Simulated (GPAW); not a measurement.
Input of a GPAW 26.7.0 run:

File run.py:

```python
from ase import Atoms
from ase.calculators.mixing import SumCalculator
from ase.filters import FrechetCellFilter
from ase.io import write
from ase.optimize import BFGS
from dftd3.ase import DFTD3
from gpaw import GPAW, PW, setup_paths

setup_paths.insert(0, '.')

atoms = Atoms(['Zr', 'S'],
              cell=[[0.0, 2.625, 2.625],
                    [2.625, 0.0, 2.625],
                    [2.625, 2.625, 0.0]],
              scaled_positions=[[0.0, 0.0, 0.0],
                                [0.5, 0.5, 0.5]],
              pbc=True)

calc = GPAW(mode=PW(600),
            xc='PBEsol',
            kpts={'size': (9, 9, 9), 'gamma': True},
            occupations={'name': 'fermi-dirac', 'width': 0.05},
            nbands=19,
            convergence={'density': 1e-05, 'forces': 0.0001},
            maxiter=150,
            txt='gpaw.txt')
atoms.calc = SumCalculator([calc, DFTD3(method='pbesol', damping='d3zero')])
opt = BFGS(FrechetCellFilter(atoms), trajectory='relax.traj', logfile='-')
done = opt.run(fmax=0.02, steps=60)
calc.write('gs.gpw')
write('result.traj', atoms)
print('Converged:', done)
print('Cell:', atoms.cell.cellpar().round(4))
print('Volume:', round(atoms.get_volume(), 4))
print(atoms.get_scaled_positions().round(5))
```

Potentials or basis: PAW data sets generated in the run's folder for this functional, pw.

The run is started by

```console
$ gpaw-setup -f PBEsol S Zr
$ OMP_NUM_THREADS=1 python run.py
```

Question: Predict the band gap on the k mesh.

Answer: None (metal or under the smearing width).

Question: Estimate the space group after relaxing (to 0.05 Å).

Answer: Fm-3m (No. 225).

Question: What does it give for the dispersion energy per atom?

Answer: -0.273 eV.

Question: Predict the relaxed cell.

Answer: a = 3.629 Å, b = 3.629 Å, c = 3.629 Å, α = 60.00°, β = 60.00°, γ = 60.00°.

Step by step:
| step | energy change (eV) | largest force (eV/Å) | pressure (GPa) | volume (Å³) |
| --- | --- | --- | --- | --- |
| 1 | 0.0000 | 0.0000 | -9.19 | 36.18 |
| 2 | -0.0388 | 0.0000 | -6.54 | 35.38 |
| 3 | -0.0716 | 0.0000 | 0.68 | 33.63 |
| 4 | -0.0720 | 0.0000 | -0.04 | 33.78 |

Caveat: the real-space grid changes only in steps as the cell moves; pairwise dispersion overbinds metals, which lowers pressure and volume.

Time and hardware: the PBEsol+D3 cell relaxation behind this (2 atoms in its input) took 62 s on one thread of Arm Neoverse V2. The host was shared with other jobs, which can slow a run.
